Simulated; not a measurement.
# AlAs: response to strain

Aim: deform AlAs (equal xx and yy strain of +3 %) and compute stress, forces and field gradients with LAPW, PAW and all-electron datasets made for the crystal.

Program: an electronic-structure code. Level of theory: DFT PBEsol, scalar-relativistic. These are calculated values, not measurements.

**1. The structure to begin with**

The structure is cubic, space group F-43m (No. 216). The conventional cell has a = 5.661 Å, b = 5.661 Å, c = 5.661 Å, α = 90.00°, β = 90.00°, γ = 90.00°. Al (site symmetry -43m) is surrounded by 4 As at 2.45 Å. Around As (site symmetry -43m) lie 4 Al at 2.45 Å.

As a file:

```
Al As
1.0
     0.00000    2.83040    2.83040
     2.83040    0.00000    2.83040
     2.83040    2.83040    0.00000
Al As
1 1
Direct
  0.00000 0.00000 0.00000
  0.75000 0.75000 0.75000
```

Atoms are numbered in the order of the input: Al1, As2.

**2. The deformed structure**

Space group F-43m before, I-4m2 after.

**3. All-electron LAPW**

Input file input.yaml:

```yaml
crystal:
  lattice:
    - [0.0, 2.915312, 2.8304]
    - [2.915312, 0.0, 2.8304]
    - [2.915312, 2.915312, 0.0]
  atoms:
    - { symbol: Al, position: [0.0, 0.0, 0.0] }
    - { symbol: As, position: [0.75, 0.75, 0.75] }
kpoints:
  mp_grid: { grid: [10, 10, 10] }
  band_path:
    path:
      - [0.0, 0.0, 0.0]
      - [0.0, 0.5, 0.5]
      - [0.25, 0.75, 0.5]
      - [0.0, 0.5, 0.0]
      - [0.0, 0.0, 0.0]
      - [0.5, 0.5, 0.0]
      - [0.3826125, 0.6173875, 0.0]
      - [-0.3826125, 0.3826125, 0.0]
      - [0.0, 0.0, 0.0]
    npoints: 5
scf:
  occupations: { method: fermi_dirac, width: 0.05 }
hamiltonian:
  xc: pbesol
  pseudopotentials: { kind: all_electron, lapw: { basis_error: 0.0005 } }
output:
  forces: true
  stress: true
  eigenvalues: true
```

Run with:

```sh
dft run input.yaml --threads 1 --pin off --max-ram 3072MiB --backend cpu --events-out ev --progress --plain --runs-dir out
```

**4. PAW on the default files**

Input file input.yaml:

```yaml
crystal:
  lattice:
    - [0.0, 2.915312, 2.8304]
    - [2.915312, 0.0, 2.8304]
    - [2.915312, 2.915312, 0.0]
  atoms:
    - { symbol: Al, position: [0.0, 0.0, 0.0] }
    - { symbol: As, position: [0.75, 0.75, 0.75] }
kpoints:
  mp_grid: { grid: [10, 10, 10] }
scf:
  occupations: { method: fermi_dirac, width: 0.05 }
hamiltonian:
  xc: pbesol
  pseudopotentials: { kind: paw }
output:
  forces: true
  stress: true
  eigenvalues: true
  efg: { contact_densities: true }
```

**5. All-electron PAW on datasets made for the crystal**

Edit input.yaml of step 4 so:

```diff
@@ -14,3 +14,3 @@
   xc: pbesol
-  pseudopotentials: { kind: paw }
+  pseudopotentials: { kind: all_electron, datasets: crystal }
 output:
```

(Steps that only read results are left out.)

**Question.** What will these runs give? Wanted: pressure; largest shear or deviatoric stress.

**Answer**, as computed:

| quantity | value |
| --- | --- |
| pressure | LAPW -3.37, PAW -3.36, crystal datasets -3.37 GPa |
| largest shear or deviatoric stress (LAPW) | 1.01 GPa |

What this shows: The largest part of the stress beyond the pressure is 1.01 GPa in size, in the zz component; the atoms are carried along and not relaxed. No run of the undeformed cell stands beside it, so the pressure holds what the given cell had before the change. PAW: stress within 0.01 GPa of LAPW. Crystal datasets: stress within 0.01 GPa of LAPW.

Run times: 3 timed runs behind this (inputs of 2 atoms) took 7 to 39 s of wall time each, on one thread of Arm Neoverse V1. The hosts were shared with other jobs. The program was a development build.
